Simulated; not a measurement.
# AgB$_{2}$: how the free axis answers a strain

AgB$_{2}$, P6/mmm, a = 3.022 Å, c = 4.058 Å. The structure is a COD entry; whether it is the stable form wasn't checked. The program: PBE, PAW, 420 eV, Γ-centred 18×18×10 mesh on 3 atoms, Gaussian smearing 0.10 eV; no spin polarisation. Series: biaxial strain in the a-b plane, c and atoms relaxed; x is the strain in per cent. y is the change of c in per cent of 4.058 Å.

```tsv
x (%)	y (%)
-3.0	2.03
-2.0	1.31
-1.0	0.65
0.0	0.00
1.0	-0.68
2.0	-1.35
3.0	?
```

Task: Fit y = c1 x + c2 x² to the other rows, say what c1 measures, and predict the missing y.

Result: Least squares on the rows shown. y = −0.6710 x − 0.0003159 x². With no stress along c, c1 = −2C13/C33 = -0.671. At x = 3.0 the fit asked for gives -2.02 %. The run gave -2.03 %, so the fit is 0.01 % too high, within the rms miss on the fitted rows (0.02 %).

Wall times with 3 atoms in the input, where recorded: PBE single point, 7.2 s; PBE cell relaxation (6 runs), 6.4 to 9.3 s each. They ran on one thread (processor not recorded). Each time covers all that its run computed. The program was a development build.
